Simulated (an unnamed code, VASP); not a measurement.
## One calculation of CaO, two programs

```
Ca O
1.0
     3.90881    0.00000    0.00000
    -1.95441    3.38513    0.00000
     0.00000    0.00000    4.68347
Ca O
2 2
Direct
  0.33333 0.66667 0.75000
  0.66667 0.33333 0.25000
  0.33333 0.66667 0.25000
  0.66667 0.33333 0.75000
```

The cell comes from a database or a generator and needn't be the stable form of this composition.

Alike in both runs: functional LDA; k mesh 9 × 9 × 6; occupations gaussian, width 0.02 eV; no spin polarisation.

The unnamed code relaxed the structure, and its values are those at the end. VASP's run is a single point on that final structure, the one shown.

```csv
,VASP,unnamed code
version,VASP 6.6.1,unnamed code
potentials or method,"VASP PAW LDA potentials, release 64 (Ca_sv, O)","scalar-relativistic, plane waves, PAW"
plane-wave cutoff (eV),520,420
valence electrons in the cell,32,32
```

VASP gave:

```
gap on the k mesh at the Fermi level (eV) : 3.21
least direct gap on the mesh (eV)         : 3.21
pressure (GPa)                            : 0.8
```

Q: Which values does the unnamed code return?

A: gap on the k mesh at the Fermi level (eV): 3.22; least direct gap on the mesh (eV): 3.22; pressure (GPa): 0.0.

Caveats: an odd mesh through Γ misses points on the zone boundary, where band edges often lie. Expect the measured gap to be larger: semilocal functionals such as LDA lack the derivative discontinuity.

Cost of the runs:

- unnamed code: 9.3 s of wall time on 2 threads of an Intel Xeon Platinum 8488C (Sapphire Rapids), started by `dft run input.yaml --threads 2 --pin off --max-ram 5120MiB --backend cpu --events-out ev --progress --plain --runs-dir out`.

Each run was timed once on a host shared with other jobs, which can slow it. The unnamed code's time covers its whole relaxation, of 9 steps. The unnamed code was a development build. These times show the scale of the cost.
